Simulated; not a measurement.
## Na₃YCl₆: do the settings matter for the field gradients?

This input was run with an electronic-structure code:

```yaml
crystal:
  lattice:
    - [6.8558, 0.0, 0.0]
    - [0.0, 7.255, 0.0]
    - [-6.7019466848, 0.0, 10.1432332378]
  atoms:
    - { symbol: Na, position: [0.287623314, 0.5790822514, 0.7600271985] }
    - { symbol: Na, position: [0.712376686, 0.0790822514, 0.7399728015] }
    - { symbol: Na, position: [0.712376686, 0.4209177486, 0.2399728015] }
    - { symbol: Na, position: [0.287623314, 0.9209177486, 0.2600271985] }
    - { symbol: Na, position: [0.5, 0.0, 0.0] }
    - { symbol: Na, position: [0.5, 0.5, 0.5] }
    - { symbol: "Y", position: [0.0, 0.5, 0.0] }
    - { symbol: "Y", position: [0.0, 0.0, 0.5] }
    - { symbol: Cl, position: [0.9035778243, 0.4332761479, 0.7602967462] }
    - { symbol: Cl, position: [0.0964221757, 0.9332761479, 0.7397032538] }
    - { symbol: Cl, position: [0.0964221757, 0.5667238521, 0.2397032538] }
    - { symbol: Cl, position: [0.9035778243, 0.0667238521, 0.2602967462] }
    - { symbol: Cl, position: [0.2504544518, 0.1941549087, 0.0805950909] }
    - { symbol: Cl, position: [0.7495455482, 0.6941549087, 0.4194049091] }
    - { symbol: Cl, position: [0.7495455482, 0.8058450913, 0.9194049091] }
    - { symbol: Cl, position: [0.2504544518, 0.3058450913, 0.5805950909] }
    - { symbol: Cl, position: [0.3810539975, 0.68009692, 0.0658499734] }
    - { symbol: Cl, position: [0.6189460025, 0.18009692, 0.4341500266] }
    - { symbol: Cl, position: [0.6189460025, 0.31990308, 0.9341500266] }
    - { symbol: Cl, position: [0.3810539975, 0.81990308, 0.5658499734] }
kpoints:
  mp_grid: { grid: [5, 4, 3] }
scf:
  occupations: { method: cold, width: 0.1 }
hamiltonian:
  xc: pbe
  pseudopotentials: { kind: paw }
  dispersion: d3bj
output:
  forces: true
  stress: true
  populations: true
  efg:
    quadrupole_moments_barn: { Na: 0.104, Cl: -0.08112 }
    contact_densities: true
```

It converged. Of its output the block on the nuclei alone is shown, without the SCF iterations, energies, forces and stress (one atom of each set):

```
--- PAW observables at the nuclei: V_zz in 10²¹ V/m², potentials from the cell's mean, atoms counted from 1 ---
  atom   1  Na V_zz =    -0.534125   η = 0.6535   by run symmetry: allowed   C_q = -1.3432 MHz
            electrostatic potential = -975.464573 V   contact ρ = 5903.970157 e/Å³
  atom   5  Na V_zz =    +0.349326   η = 0.5100   by run symmetry: allowed   C_q = +0.8785 MHz
            electrostatic potential = -975.835444 V   contact ρ = 5904.209011 e/Å³
  atom   7  Y  V_zz =    +1.336828   η = 0.9471   by run symmetry: allowed
            electrostatic potential = -5707.617491 V   contact ρ = 443892.230023 e/Å³
  atom   9  Cl V_zz =    -3.490718   η = 0.9288   by run symmetry: allowed   C_q = +6.8469 MHz
            electrostatic potential = -1773.082669 V   contact ρ = 24093.585203 e/Å³
  atom  13  Cl V_zz =    +4.233401   η = 0.3535   by run symmetry: allowed   C_q = -8.3037 MHz
            electrostatic potential = -1773.126558 V   contact ρ = 24093.587320 e/Å³
  atom  17  Cl V_zz =    +3.191161   η = 0.3083   by run symmetry: allowed   C_q = -6.2594 MHz
            electrostatic potential = -1773.052733 V   contact ρ = 24093.658203 e/Å³
```

Q: Can these gradients be trusted, and how do they compare with a run on standard settings?

A: They agree with the standard run. Against the standard input the change is `hamiltonian.dispersion`: not typed → d3bj; `scf.occupations.method`: fermi_dirac → cold; `scf.occupations.width`: 0.02 → 0.1. A site carries the number of its first atom; V_zz in 10²¹ V/m².

```tsv
site	V_zz standard	η standard	V_zz here	η here
Na1	-0.53	0.65	-0.53	0.65
Na5	0.35	0.51	0.35	0.51
Y	1.34	0.95	1.34	0.95
Cl9	-3.49	0.93	-3.49	0.93
Cl13	4.23	0.35	4.23	0.35
Cl17	3.19	0.31	3.19	0.31
```

All printed values agree. The dispersion term itself leaves the density as it is. The gap of 5.2 eV is far wider than the smearing, so the levels stay full or empty whatever the smearing's form; with a small gap this would fail.

On the reference run: Without spin–orbit coupling (the program notes it for Y) the gradients can shift by some per cent, and by up to a factor of two, as the program warns.

Timing: of two timed runs behind this (inputs of 20 atoms), the shorter took 25 s of wall time and the longer 4.2 min, on 1 to 4 threads of Arm Neoverse V1 or Arm Neoverse V2. Launch command of the longer: `dft run input.yaml --threads 1 --pin off --max-ram 3072MiB --backend cpu --events-out ev --progress --plain --runs-dir out`. The hosts were shared, so the times are rough. The program was a development build.
